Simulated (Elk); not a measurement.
The system is AgCl (Chlorargyrite).

```
CELL_PARAMETERS angstrom
0.00000 2.73500 2.73500
2.73500 0.00000 2.73500
2.73500 2.73500 0.00000
ATOMIC_POSITIONS crystal
Ag 0.00000 0.00000 0.00000
Cl 0.50000 0.50000 0.50000
```

Base run:

* Program: Elk 11.2.3 (patched build)
* Functional: LDA
* Potentials or basis: APW+lo
* rgkmax: 8
* k mesh: 8 × 8 × 8
* Occupations: fermi-dirac, width 0.05 eV
* Spin: no spin polarisation

Its results: band gap on the k mesh 0.62 eV, indirect (least direct gap 3.09 eV).

**Question.** The run is repeated on the same cell with these changes: functional from LDA to PBEsol. What comes out?

**Answer.** Band gap on the k mesh 0.73 eV, indirect (least direct gap 3.18 eV).

Not every run made on this cell is shown here.

Wall time of the runs with 2 atoms in the input: LDA band structure, 6.7 s; PBEsol band structure, 7.2 s. They ran on 4 threads of Intel Xeon Platinum 8375C (Ice Lake). Each time covers all that its run computed. The hosts were shared with other jobs.
